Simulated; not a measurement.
Clean, relaxed (110) surface of MoS2, space group R3m (No. 160) (top face towards +c; atoms held fixed, by place in the list: 1, 2, 3, 4, 5, 6):

```
CELL_PARAMETERS angstrom
5.46107 0.00000 0.00000
1.82036 5.99653 0.00000
0.00000 0.00000 23.30590
ATOMIC_POSITIONS crystal
Mo 0.49998 0.00005 0.36471
S 0.74644 0.26068 0.36471
S 0.92028 0.73917 0.36471
Mo 0.99998 0.00005 0.43236
S 0.24644 0.26068 0.43236
S 0.42028 0.73917 0.43236
Mo 0.49140 0.00005 0.50101
S 0.74705 0.25430 0.50210
S 0.91761 0.74525 0.50213
Mo 0.00625 0.00009 0.57189
S 0.23735 0.26660 0.56792
S 0.41642 0.73175 0.56768
Mo 0.51676 0.99887 0.62812
S 0.73613 0.25773 0.63963
S 0.91190 0.74305 0.64055
```

Level of theory: DFT PBE+D3(BJ), scalar-relativistic, plane waves, PAW. Cutoff 420 eV; k points 5×5×1 on the computed 15-atom cell (Γ-centred); Gaussian smearing, width 0.05 eV; no spin polarisation. The cell repeats along c with a dipole correction in the vacuum.

Zn (atom) is put at the top (S) at (0.91, 0.74) site, one adsorbate per 32.7 Å², and relaxed. E_ads counts from the clean slab and the free adsorbate (spin-polarised where it has unpaired electrons); negative means bound. Heights count from the highest slab atom after relaxation. Bonded neighbours lie within 1.25 times the sum of covalent radii (1.35 for H) and, on that scale, within 12 % of the closest. With the adsorbate the cell is lengthened along c to keep the vacuum.

Task: How strongly does it bind, and where does its anchoring atom end?

Result: -2.04 eV; at (0.08, 0.00), 2 bonded neighbours (Mo).

Task: How high does its anchoring atom sit over the highest slab atom, and what is the shortest contact with the surface?

Result: 1.10 Å; Zn–S 2.41 Å.

Task: The clean slab's gap is 0.13 eV. What is it with the adsorbate?

Result: 0.12 eV.

Each end is the local minimum or symmetric point that its start leads to. The slab is only 6.3 Å thick, so the energies aren't converged with thickness.

An atom lies near a switch of its D3 coefficient C6 between reference coordination numbers, so the dispersion energy changes steeply there and can make or shift the minimum.

Wall times, where recorded: PBE+D3(BJ) single point, 9.2 s on one thread; PBE+D3(BJ) cell relaxation (3 atoms), 31 s on one thread; PBE+D3(BJ) relaxation (3 runs, 15 to 16 atoms), 1.7 to 27 min each on 2 to 4 threads. They ran on Arm Neoverse V2 or Intel Xeon 6975P-C (Granite Rapids), where recorded. Launch command of the longest: `dft run input.yaml --threads 2 --pin off --max-ram 5120MiB --backend cpu --events-out ev --progress --plain --runs-dir out`. This isn't a like-for-like benchmark. Some hosts were shared, so the times are rough. The program was a development build.
